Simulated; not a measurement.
# LaAs: a sweep of one setting

```
La As
1.0
     0.00000    3.06250    3.06250
     3.06250    0.00000    3.06250
     3.06250    3.06250    0.00000
La As
1 1
Direct
  0.00000 0.00000 0.00000
  0.50000 0.50000 0.50000
```

Atom numbers follow the list: La1, As2.

The cell is COD entry 9008656, as deposited and not checked against the literature; nothing was relaxed.

Spin–orbit coupling is left out, though it moves levels of the heavy atoms by tenths of an eV or more.

These are results of DFT, PBE, PAW with the program's default frozen-core files, scalar-relativistic, not measurements.

Sampling and basis: a Γ-centred 12×12×12 k mesh, Fermi–Dirac smearing of 0.05 eV, cutoff 420 eV, no spin polarisation. One setting is then changed at a time.

P includes the program's estimate of the Pulay (finite-basis) term, listed apart; without it the pressure would be far more sensitive to the cutoff.

```
PAW cutoff (eV)  free energy less the base's (meV/atom)  P (GPa)  Pulay term in P (GPa)
     420 (base)                                     0.0     2.35                   0.01
            150                                       ?    -2.72                 199.28
            200                                    2816     1.77                  67.09
            300                                    48.9        ?                   2.69
            500                                    -0.4     2.35                   0.00
            600                                    -0.5     2.35                   0.00
```

Q: What belongs in the row "300", column "P (GPa)"?

A: 2.41.

Q: Give the missing entry: row "150", column "free energy less the base's (meV/atom)".

A: 12493.

Time and hardware: 6 timed runs behind this (inputs of 2 atoms) took 1.8 to 10 s of wall time each (median 2.7 s), on one thread of AMD EPYC 9R45 (Zen 5), where recorded. Some hosts were shared with other jobs. The program was a development build.
